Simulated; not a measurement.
Set up this calculation, as the native input.

* Task: single point
* Functional: PBE
* Potentials or basis: built-in PAW
* Cutoff: 420 eV (not typed: the program's choice for these potentials)
* k mesh: 5 × 5 × 3
* Occupations: fermi-dirac, width 0.05 eV
* Spin: no spin polarisation

Crystal: CuO.

```
Cu O
1.0
     1.99097   -2.15355    0.00000
     1.99097    2.15355    0.00000
     0.00000    0.00000    5.15593
Cu O
2 2
Direct
  0.50000 0.00000 0.00000
  0.00000 0.50000 0.50000
  0.50000 0.50000 0.25000
  0.50000 0.50000 0.75000
```

Measurements of this composition are mostly on another form, of space group No. 15.

The input as run:

input.yaml

```yaml
crystal:
  lattice:
    - [1.990968, -2.15355, 0.0]
    - [1.990968, 2.15355, 0.0]
    - [0.0, 0.0, 5.155928]
  atoms:
    - { symbol: Cu, position: [0.5, 0.0, 0.0] }
    - { symbol: Cu, position: [0.0, 0.5, 0.5] }
    - { symbol: O, position: [0.5, 0.5, 0.25] }
    - { symbol: O, position: [0.5, 0.5, 0.75] }
hamiltonian:
  xc: pbe
  pseudopotentials: { kind: paw }
kpoints:
  mp_grid: { grid: [5, 5, 3] }
scf:
  occupations: { method: fermi_dirac, width: 0.05 }
output:
  forces: true
  stress: true
  eigenvalues: true
  write_density: true
  write_potential: true
  elf: true
  volumetric_format: npy
```

Potentials or basis: built-in PAW.

Run with:

```bash
$ dft run input.yaml --threads 2 --pin off --max-ram 5632MiB --backend cpu --events-out ev --progress --plain --runs-dir out
```

Results of the run:

```json
{"Pressure": "1.2 GPa", "Band gap on the k mesh": "none (metal or under the smearing width)"}
```

Caveat: the k mesh is coarse (spacing up to 0.43 Å⁻¹), so the values aren't converged; the pressure holds a Pulay correction of +0.6 GPa for the finite cutoff; the run has no spin polarisation; semilocal functionals often make such compounds metallic where correlation or magnetic order opens a gap, which also shifts bond lengths.

It took 0.86 s on 2 threads of Arm Neoverse V2, with other jobs on the host, peak memory 0.3 GiB.
